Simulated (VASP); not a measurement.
MgSe (strained database structure): one PBE single-point calculation in two programs

```xyz
2
Lattice="0.0000 2.9239 3.0393 2.9239 0.0000 3.0393 2.9239 2.9239 0.0000" Properties=species:S:1:pos:R:3 pbc="T T T"
Mg    0.0000    0.0000    0.0000
Se    1.4619    1.4619    1.5196
```

Datasets and cutoffs are each program's own. VASP's cell holds 8 valence electrons and the unnamed code's 26. The unnamed code's stress includes a Pulay correction; VASP's doesn't.

Cutoffs: 520 eV in VASP, 420 eV in the unnamed code. k meshes: 8×8×8 and 8×8×8.

```csv
,VASP,unnamed code
gap between bands v and c,2.64 eV,2.65 eV
least direct gap,2.64 eV,2.65 eV
pressure,1.7 GPa,1.7 GPa
```

Band v is the last that the valence electrons fill when counted band by band, and c is the next. Levels in eV from the top of v, the unnamed code:

| point | v−1 | v | c | c+1 |
| --- | --- | --- | --- | --- |
| Γ | 0.00 | 0.00 | 2.65 | 7.11 |
| X | -1.03 | -1.03 | 3.46 | 5.07 |
| K | -2.00 | -0.99 | 4.22 | 6.28 |
| L | -0.51 | -0.30 | 4.21 | 6.78 |
| W | -1.92 | -1.45 | 5.26 | 7.19 |

VASP:

| point | v−1 | v | c | c+1 |
| --- | --- | --- | --- | --- |
| Γ | 0.00 | 0.00 | 2.64 | 7.10 |
| X | -1.04 | -1.04 | 3.45 | 5.06 |
| K | -2.01 | -0.99 | 4.22 | 6.27 |
| L | -0.51 | -0.31 | 4.20 | 6.77 |
| W | -1.93 | -1.45 | 5.25 | 7.17 |

Run time: the PBE single point behind this (2 atoms in its input) took 26 s (wall time) on one MPI rank of Intel Xeon Platinum 8488C. Launch command: `mpirun -np 1 vasp_std`. The host was shared, so the time is rough.
